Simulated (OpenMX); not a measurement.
The system is AlPt.

```
Pt Al
1.0
     3.09155    0.00000    0.00000
     0.00000    3.09155    0.00000
     0.00000    0.00000    3.09155
Pt Al
1 1
Direct
  0.50000 0.50000 0.50000
  0.00000 0.00000 0.00000
```

Measurements of this composition are mostly on another form, of space group No. 198.

```yaml
Program: OpenMX 3.8.5
Task: single point
Functional: PBE
Potentials_or_basis: OpenMX 2013 PBE set, Pt7.0-s3p2d2f1, Al7.0-s2p2d1, grid cutoff 400 Ry
k_mesh: 9 × 9 × 9
Occupations: fermi-dirac, width 0.05 eV
Spin: no spin polarisation
```

On this cell: pressure 0.4 GPa; largest force zero by symmetry; band gap on the k mesh none (metal or under the smearing width).

The same run follows on a disturbed copy (atoms moved at random, drawn with an rms of 0.05 Å):

```
Pt Al
1.0
     3.09155    0.00000    0.00000
     0.00000    3.09155    0.00000
     0.00000    0.00000    3.09155
Pt Al
1 1
Direct
  0.50628 0.51970 0.49067
  0.99902 0.99472 0.00385
```

Question: What does the disturbed cell give?

Answer: The energy (extrapolated to zero smearing) moves by +9.0 meV/atom; pressure 1.0 GPa; largest force 0.410 eV/Å; band gap on the k mesh none (metal or under the smearing width).

Forces in eV/Å, atoms in the order of the input:
```
Pt  -0.107 -0.348  0.188
Al   0.102  0.343 -0.184
```

Caveats: the basis of atomic orbitals isn't converged, which shifts pressures, moduli and gaps.

Two timed runs behind this (PBE single point; inputs of 2 atoms) took 1.7 min of wall time each, on one thread of Arm Neoverse V2. Launch command: `openmx AlPt.dat -nt 1 > AlPt.std`. The hosts were shared with other jobs.
